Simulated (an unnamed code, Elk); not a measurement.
**Ir: computed DOS**

```cif
data_structure
_symmetry_space_group_name_H-M 'Fm-3m'
_symmetry_Int_Tables_number 225
_cell_length_a 3.8394
_cell_length_b 3.8394
_cell_length_c 3.8394
_cell_angle_alpha 90.000
_cell_angle_beta 90.000
_cell_angle_gamma 90.000
_cell_volume 56.60
loop_
_atom_site_label
_atom_site_type_symbol
_atom_site_symmetry_multiplicity
_atom_site_Wyckoff_symbol
_atom_site_fract_x
_atom_site_fract_y
_atom_site_fract_z
_atom_site_occupancy
Ir1 Ir 4 a 0.00000 0.00000 0.00000 1
```

The runs use the primitive cell with vectors (0.000, 1.920, 1.920), (1.920, 0.000, 1.920), (1.920, 1.920, 0.000) Å, to which the k mesh refers.

The cell comes from COD entry 9008470, which wasn't checked; take it as a given geometry.

Spin–orbit coupling is left out, though it moves levels of the heavy atoms by tenths of an eV or more.

These are results of DFT, PBE, all-electron APW+lo, Dirac cores, scalar-relativistic bands (Elk 11.2.3 with local patches), not measurements.

Numerical set-up: a Γ-centred 15×15×15 k mesh, Fermi–Dirac smearing of 0.0816 eV, R·Kmax = 8 on the mean sphere radius, lmax = 10, no spin polarisation; the unnamed code's LAPW agrees with Elk's plain run of this crystal in finding no gap (where the two part, Elk's levels and gaps are left out).

States per eV and cell, averaged over 0.4 eV, from -9.8 to 5.9 eV, with energies (bin centres) from the Fermi level; empty bins are left out. The partial columns, the largest 4 alone, are parts inside the muffin-tin spheres by angular momentum, or the part between the spheres (interstitial), summed over atoms of an element.

```
E (eV)  total  Ir d  interstitial  Ir p  Ir s
  -9.7   0.08  0.00          0.04  0.00  0.04
  -9.3   0.11  0.00          0.05  0.01  0.04
  -8.9   0.13  0.01          0.06  0.01  0.05
  -8.5   0.18  0.02          0.08  0.01  0.07
  -8.1   0.37  0.11          0.15  0.02  0.10
  -7.7   0.68  0.28          0.25  0.02  0.13
  -7.4   1.01  0.49          0.34  0.03  0.14
  -7.0   1.22  0.69          0.37  0.04  0.12
  -6.6   1.19  0.74          0.33  0.04  0.08
  -6.2   0.99  0.65          0.27  0.04  0.04
  -5.8   0.84  0.57          0.22  0.04  0.01
  -5.4   1.07  0.73          0.27  0.05  0.01
  -5.0   1.03  0.72          0.24  0.04  0.01
  -4.7   1.20  0.84          0.27  0.06  0.02
  -4.3   1.38  0.96          0.31  0.08  0.03
  -3.9   1.61  1.15          0.34  0.08  0.03
  -3.5   1.64  1.22          0.31  0.08  0.02
  -3.1   1.15  0.85          0.22  0.06  0.02
  -2.7   1.03  0.76          0.19  0.06  0.01
  -2.3   0.95  0.72          0.16  0.05  0.01
  -2.0   1.15  0.91          0.17  0.04  0.01
  -1.6   1.14  0.93          0.15  0.04  0.01
  -1.2   0.90  0.75          0.11  0.02  0.01
  -0.8   0.87  0.74          0.09  0.02  0.01
  -0.4   0.85  0.74          0.08  0.02  0.00
   0.0   0.92  0.82          0.07  0.02  0.00
   0.4   1.23  1.12          0.08  0.02  0.01
   0.7   1.42  1.31          0.08  0.02  0.01
   1.1   0.88  0.81          0.05  0.01  0.01
   1.5   0.40  0.34          0.04  0.02  0.01
   1.9   0.27  0.20          0.04  0.02  0.01
   2.3   0.27  0.19          0.04  0.03  0.01
   2.7   0.28  0.18          0.05  0.03  0.02
   3.1   0.28  0.17          0.05  0.03  0.02
   3.4   0.28  0.16          0.06  0.04  0.02
   3.8   0.27  0.14          0.06  0.04  0.03
   4.2   0.27  0.13          0.06  0.04  0.03
   4.6   0.26  0.12          0.07  0.04  0.03
   5.0   0.25  0.10          0.07  0.04  0.04
   5.4   0.25  0.09          0.07  0.04  0.04
   5.8   0.23  0.08          0.07  0.04  0.04
```

(1) Which of the resolved shells contributes most within 0.3 eV of the Fermi level?

(2) Where is the centre of the filled Ir d states between -15 eV and the top of the filled states?

## Answers

(1) Ir d, with 90 % of all states there; Ir p follows with 2 %.

(2) -3.74 eV from the Fermi level.

Wall-clock times: unnamed code, 21 s on one thread (processor not recorded). Each time covers all that its run computed. Some hosts were shared with other jobs. The unnamed code was a development build.
